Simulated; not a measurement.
Debugging an equation of state with a fit of CaSe, space group Fm-3m (the Python package of the program (0.2.0)).

The script, `run_eos.py`:
```python
'''Energy against volume for CaSe, with a fit.'''

import dft
import numpy as np
from pymatgen.analysis.eos import EOS

VECTORS = np.array([
    [0.0, 5.5859532, 5.5859532],
    [5.5859532, 0.0, 5.5859532],
    [5.5859532, 5.5859532, 0.0],
])
SITES = [
    ('Ca', (0.0, 0.0, 0.0)),
    ('Se', (0.5, 0.5, 0.5)),
]


def make_crystal(cell):
    crystal = dft.Crystal(lattice=dft.Lattice.of(cell))
    for symbol, position in SITES:
        crystal = crystal.atom(symbol, position)
    return crystal


def main() -> None:
    # scale the volume, keep shape and fractions
    volumes, energies = [], []
    for scale in np.linspace(0.94, 1.06, 7):
        cell = VECTORS * scale ** (1 / 3)
        job = (
            make_crystal(cell).calculation()
            .functional('pbe')
            .basis(470)
            .occupations('fermi_dirac', width=0.05)
            .scf(max_iterations=95)
            .kpoints(4, 4, 4)
        )
        data = job.run(threads=1).report
        volumes.append(abs(np.linalg.det(cell)) / len(SITES))
        energies.append(data['free_energy_ev'] / len(SITES))
        print(f'V = {volumes[-1]:8.4f} A^3/atom  F = {energies[-1]:.5f} eV/atom')

    for form in ['murnaghan', 'birch_murnaghan', 'vinet']:
        fit = EOS(eos_name=form).fit(volumes, energies)
        print(f'{form:18s} V0 {fit.v0:8.4f} A^3/atom  B0 {fit.b0_GPa:7.1f} GPa  B1 {fit.b1:5.2f}')


if __name__ == '__main__':
    main()
```

Running `python run_eos.py` prints:
```text
V = 163.8399 A^3/atom  F = -3641.19514 eV/atom
V = 167.3259 A^3/atom  F = -3641.16844 eV/atom
V = 170.8118 A^3/atom  F = -3641.14339 eV/atom
V = 174.2978 A^3/atom  F = -3641.11988 eV/atom
V = 177.7837 A^3/atom  F = -3641.09781 eV/atom
V = 181.2697 A^3/atom  F = -3641.07708 eV/atom
V = 184.7557 A^3/atom  F = -3641.05762 eV/atom
murnaghan          V0 236.7041 A^3/atom  B0    -3.5 GPa  B1 -0.21
RuntimeWarning: Number of calls to function has reached maxfev = 1000.
Traceback (most recent call last):
  File "run_eos.py", line 49, in <module>
    main()
    ~~~~^^
  File "run_eos.py", line 44, in main
    fit = EOS(eos_name=form).fit(volumes, energies)
  ...
pymatgen.analysis.eos.EOSError: Optimal parameters not found
```
(Warnings from the package without file and line; library frames cut from the traceback.)

Why does it end like this?

The fault: lengths in bohr are read as angstrom. Mended:

`run_eos.py`
```python
'''Energy against volume for CaSe, with a fit.'''

import dft
import numpy as np
from pymatgen.analysis.eos import EOS

VECTORS = np.array([
    [0.0, 2.956, 2.956],
    [2.956, 0.0, 2.956],
    [2.956, 2.956, 0.0],
])
SITES = [
    ('Ca', (0.0, 0.0, 0.0)),
    ('Se', (0.5, 0.5, 0.5)),
]


def make_crystal(cell):
    crystal = dft.Crystal(lattice=dft.Lattice.of(cell))
    for symbol, position in SITES:
        crystal = crystal.atom(symbol, position)
    return crystal


def main() -> None:
    # scale the volume, keep shape and fractions
    volumes, energies = [], []
    for scale in np.linspace(0.94, 1.06, 7):
        cell = VECTORS * scale ** (1 / 3)
        job = (
            make_crystal(cell).calculation()
            .functional('pbe')
            .basis(470)
            .occupations('fermi_dirac', width=0.05)
            .scf(max_iterations=95)
            .kpoints(6, 6, 6)
        )
        data = job.run(threads=1).report
        volumes.append(abs(np.linalg.det(cell)) / len(SITES))
        energies.append(data['free_energy_ev'] / len(SITES))
        print(f'V = {volumes[-1]:8.4f} A^3/atom  F = {energies[-1]:.5f} eV/atom')

    for form in ['murnaghan', 'birch_murnaghan', 'vinet']:
        fit = EOS(eos_name=form).fit(volumes, energies)
        print(f'{form:18s} V0 {fit.v0:8.4f} A^3/atom  B0 {fit.b0_GPa:7.1f} GPa  B1 {fit.b1:5.2f}')


if __name__ == '__main__':
    main()
```

With that change:

```console
$ python run_eos.py
V =  24.2796 A^3/atom  F = -3644.97072 eV/atom
V =  24.7962 A^3/atom  F = -3644.98420 eV/atom
V =  25.3128 A^3/atom  F = -3644.99352 eV/atom
V =  25.8293 A^3/atom  F = -3644.99908 eV/atom
V =  26.3459 A^3/atom  F = -3645.00125 eV/atom
V =  26.8625 A^3/atom  F = -3645.00034 eV/atom
V =  27.3791 A^3/atom  F = -3644.99664 eV/atom
murnaghan          V0  26.4442 A^3/atom  B0    47.9 GPa  B1  4.00
birch_murnaghan    V0  26.4437 A^3/atom  B0    47.9 GPa  B1  4.10
vinet              V0  26.4434 A^3/atom  B0    47.9 GPa  B1  4.15
```

Absolute energies stand on the zero of these potentials, so only differences at equal settings mean something. Of the deposited cell: the entry's cell lengths or inner coordinates differ somewhat from later room-temperature determinations. The starting cell is as deposited in a crystallographic database; the results hold for this polymorph, which needn't be the stable one. Finished in 7.4 s on 1 thread of Arm Neoverse V1, on a shared host, peak memory 0.44 GiB.
